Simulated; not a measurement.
**How much do the gradients of CaO with phosphorus replacing O depend on the method?**

Cell: a supercell of CaO (rock salt type, Fm-3m) built from a COD entry, with the ions relaxed around the defect (PBE).

Space group Fm-3m (No. 225); a = 14.4390 Å.

| site | Wyckoff | site symmetry | x | y | z |
| --- | --- | --- | --- | --- | --- |
| Ca1 | 32f | .3m | 0.3340 | 0.8340 | 0.8340 |
| Ca2 | 24e | 4m.m | 0.5000 | 0.0000 | 0.8230 |
| Ca6 | 48h | m.m2 | 0.8330 | 0.1670 | 0.0000 |
| Ca27 | 4a | m-3m | 0.0000 | 0.5000 | 0.5000 |
| P | 4b | m-3m | 0.5000 | 0.0000 | 0.0000 |
| O29 | 48i | m.m2 | 0.6704 | 0.1704 | 0.0000 |
| O32 | 32f | .3m | 0.8334 | 0.1666 | 0.1666 |
| O42 | 24e | 4m.m | 0.0000 | 0.5000 | 0.3365 |

One atom of each set is listed; the run and its k-mesh use a cell of 54 atoms with edges of 10.21, 10.21, 10.21 Å.

First run. All values are calculated (DFT, PBE, plane waves and PAW, scalar-relativistic, 420 eV cutoff, Γ-centred 2×2×2 k-points, Fermi–Dirac smearing 0.01 eV, cell charge -1), not measured.

```csv
site,V_zz (10²¹ V/m²),η
Ca1,0.36,0.00
Ca2,-4.62,0.00
Ca6,-0.92,0.04
P,0.00,–
O29,-1.05,0.27
O32,0.090,0.00
O42,-0.97,0.00
```

Second run. The same atoms and settings, except that the functional is r2SCAN and the cutoff is 500 eV.

Question: Given the first result, estimate the second.

Answer: 

| site | V_zz | η | change of V_zz |
| --- | --- | --- | --- |
| Ca1 | 0.39 | 0.00 | +0.03 |
| Ca2 | -4.76 | 0.00 | -0.14 |
| Ca6 | -0.96 | 0.02 | -0.04 |
| P | 0.00 | – | 0.00 |
| O29 | -1.13 | 0.28 | -0.08 |
| O32 | 0.11 | 0.00 | +0.02 |
| O42 | -1.05 | 0.00 | -0.08 |

The largest change of V_zz is on Ca2, from -4.62 to -4.76. In per cent, |V_zz| changes by +3 to +4 on Ca, +8 on O (all sites that start above 0.5). Other sites without a gradient aren't listed.

The defect repeats with the cell of 54 atoms, so it feels its images: sites between two images don't show the values beside a lone defect, and zeros or small values of η there can come from the images' arrangement. The relaxation keeps the site symmetry m-3m of the start, so the impurity can't leave its site; a start off the site could end lower. A uniform background compensates the cell's charge.

Of two timed runs behind this (inputs of 54 atoms), the shorter needed 1.9 min of wall time and the longer 2.7 min, on one thread of Intel Xeon Platinum 8375C (Ice Lake). Launch command: `dft run input.yaml --threads 1 --pin off --max-ram 3072MiB --backend cpu --events-out ev --progress --plain --runs-dir out`. The hosts were shared, so the times are rough. The program was a development build.
